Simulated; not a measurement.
# ZnS with Ca replacing Zn — gradients around a point defect

Defect: Ca replacing Zn, neutral cell, 48 atoms; a supercell of ZnS (space group P6_3mc) built from a structure deposited in the COD, with the ions relaxed around the defect (PBE).

Space group P3m1 (No. 156); a = 7.6240, c = 18.6900 Å, γ = 120.00°.

```csv
site,Wyckoff,site symmetry,x,y,z
Zn1,3d,.m.,0.8311,0.6621,0.9952
Zn3,1b,3m.,0.3333,0.6667,0.9986
Zn5,3d,.m.,0.8330,0.6661,0.5002
Zn7,1b,3m.,0.3333,0.6667,0.5064
Ca,1a,3m.,0.0000,0.0000,0.1749
Zn10,3d,.m.,0.9993,0.4996,0.1651
Zn13,3d,.m.,0.1653,0.8347,0.6668
Zn16,1c,3m.,0.6667,0.3333,0.6665
Zn17,3d,.m.,0.1714,0.8286,0.3382
Zn20,1c,3m.,0.6667,0.3333,0.3326
Zn21,1a,3m.,0.0000,0.0000,0.8336
Zn22,3d,.m.,0.0013,0.5006,0.8305
S25,3d,.m.,0.8220,0.6439,0.1186
S27,1b,3m.,0.3333,0.6667,0.1239
S29,3d,.m.,0.8331,0.6661,0.6250
S31,1b,3m.,0.3333,0.6667,0.6296
S33,1a,3m.,0.0000,0.0000,0.3134
S34,3d,.m.,0.0012,0.5006,0.2909
S37,3d,.m.,0.1656,0.8344,0.7908
S40,1c,3m.,0.6667,0.3333,0.7906
S41,3d,.m.,0.1694,0.8306,0.4623
S44,1c,3m.,0.6667,0.3333,0.4574
S45,1a,3m.,0.0000,0.0000,0.9577
S46,3d,.m.,0.0028,0.5014,0.9546
```

One atom of each set is listed.

The numbers come from a DFT calculation (PBE, plane waves and PAW, scalar-relativistic, 420 eV cutoff, Γ-centred 3×3×1 k-points, Fermi–Dirac smearing 0.01 eV).

C_Q = eQV_zz/h, which is 24.18 MHz for Q = 1 b and V_zz = 10²¹ V/m²; η = (V_xx − V_yy)/V_zz.

Moments used: Q(43Ca) = -40.80 mb; Q(33S) = -69.40 mb; Q(67Zn) = 122.0 mb.

The last gradient column comes from a run on the pure host: its own cell of 12 atoms at the same lattice, PBE, 8×8×2 k-points, ions relaxed with PBE. Small differences can come from the two k-meshes.

(1) List the sites by distance from the defect with their parameters.

Answers

(1) The run is not spin-polarised.

```
site  atoms alike  distance (Å)  V_zz (10²¹ V/m²)     η  C_Q (MHz)  V_zz (η) in the pure host
  Ca            1          0.00             -1.50  0.00       1.48            Zn 0.073 (0.00)
 S25            3          2.58             -9.31  0.04       15.6                0.16 (0.00)
 S33            1          2.59             -9.74  0.00       16.3               0.006 (0.00)
Zn17            3          3.80             -1.30  0.17      -3.82               0.051 (0.00)
Zn10            3          3.82              1.49  0.89       4.39               0.073 (0.00)
 Zn1            3          4.03              0.50  0.26       1.48              -0.072 (0.00)
 S45            1          4.06             -0.31  0.00      0.514               0.075 (0.00)
 S34            3          4.39              0.83  0.10      -1.39               0.006 (0.00)
 S27            1          4.50              0.33  0.00     -0.552                0.16 (0.00)
Zn20            1          5.30             -0.11  0.00     -0.329               0.051 (0.00)
 Zn3            1          5.50             -0.17  0.00     -0.493              -0.072 (0.00)
 S46            3          5.61             -0.54  0.82      0.914               0.075 (0.00)
 S31            1          9.57             -0.51  0.00      0.860                0.16 (0.00)
Zn16            1         10.19             -0.18  0.00     -0.538               0.073 (0.00)
```

The nearest sites are listed, then the nearest (where missing) and the farthest of each element: 14 of 24 sites, with |V_zz| up to 0.83 on the others.

Against the pure host, among the host's own atoms, the gradient tensor moves most on S33 at 2.59 Å, by 9.74 along its most changed direction (V_zz from 0.006 to -9.74); on Zn16, the farthest listed (10.19 Å), it moves by 0.26. On S25 and Zn1 the largest value lies along another axis than in the host, so the two V_zz can't be compared directly. On S45, Zn20, S31 and Zn16 the defect's part outweighs the host's, and V_zz turns sign along the same axis.

The impurity has 4 S at 2.58–2.59 Å.

The defect repeats with the cell of 48 atoms, so it feels its images. Zn10, S34, S27, Zn20, Zn3, S46 and S31 and others lie about as near to a second image as to the first, so V_zz and η there (zeros too) aren't those beside a lone defect. The relaxation keeps the site symmetry 3m of the start, so the impurity can move only along its axis; a start off the site could end lower. Where η is near 1 the sign of V_zz means little.

The relaxation (5 steps) took 11 min of wall time (11 min of CPU time) and 2 GiB at its peak, on 1 thread of Arm Neoverse V1 (aarch64; 8 cores open to the job, memory cap 3.0 GiB, no GPU), a shared host with a load of 0.7 a core.
